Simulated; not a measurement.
# PbO: a single-point run

The task is a single-point run on PbO. The structure is shown as the input types it.

The COD entry's cell or inner coordinates are ideal or old and differ from later refinements, so a difference from it is no clean test against experiment.

Computed with an electronic-structure code (density functional or hybrid calculation with the settings of its input, plane waves (as first typed), unless a step's input says otherwise).

3 further runs of the same task are left out: 3 that didn't finish.

## 1. The starting structure

The structure is tetragonal, space group P4/nmm (No. 129). The conventional cell has a = 3.980 Å, b = 3.980 Å, c = 5.001 Å, α = 90.00°, β = 90.00°, γ = 90.00°. Around Pb (site symmetry 4mm) lie 4 O at 2.32 Å. Around O (site symmetry -4m2) lie 4 Pb at 2.32 Å.

Coordinates:

```
CELL_PARAMETERS angstrom
3.98040 0.00000 0.00000
0.00000 3.98040 0.00000
0.00000 0.00000 5.00091
ATOMIC_POSITIONS crystal
Pb 0.00000 0.50000 0.23663
Pb 0.50000 0.00000 0.76337
O 0.00000 0.00000 0.00000
O 0.50000 0.50000 0.00000
```

## 2. Input and run

The input, input.yaml:

```yaml
crystal:
  lattice:
    - [3.9804038992, 0.0, 0.0]
    - [0.0, 3.9804038992, 0.0]
    - [0.0, 0.0, 5.0009130541]
  atoms:
    - { symbol: Pb, position: [0.0, 0.5, 0.2366325577] }
    - { symbol: Pb, position: [0.5, 0.0, 0.7633674423] }
    - { symbol: O, position: [0.0, 0.0, 0.0] }
    - { symbol: O, position: [0.5, 0.5, 0.0] }
kpoints:
  mp_grid: { grid: [4, 4, 4] }
hamiltonian:
  xc: r2scan
scf:
  occupations: { method: fixed }
  n_extra_bands: 5
  max_iter: 91
output:
  forces: true
  stress: true
  eigenvalues: true
basis:
  ecutwfc: 160
```

On the command line:

```
> dft run input.yaml --threads 4 --pin off --max-ram 3686MiB --backend cpu --events-out ev --progress --plain --runs-dir out
```

**Question.** How will this run end, and is anything wrong with its input?

The run converged and reported no error, with warnings (cutoff below recommended). It gives a pressure of 29 GPa and a largest force of 4.0 eV/Å, which is large; a structure far from rest gives such values too, whatever the setting.

The suspect setting: basis.ecutwfc is 160. With so few plane waves the basis is incomplete by a wide margin. The potentials' recommended cutoff is 500 eV.

The test: delete basis.ecutwfc (the default then holds).

Cost: of two timed runs behind this (inputs of 4 atoms), the shorter needed 0.74 s of wall time and the longer 1.9 s, on 4 threads (processor not recorded). Among them: r2SCAN single point, 1.9 s. The program was a development build.
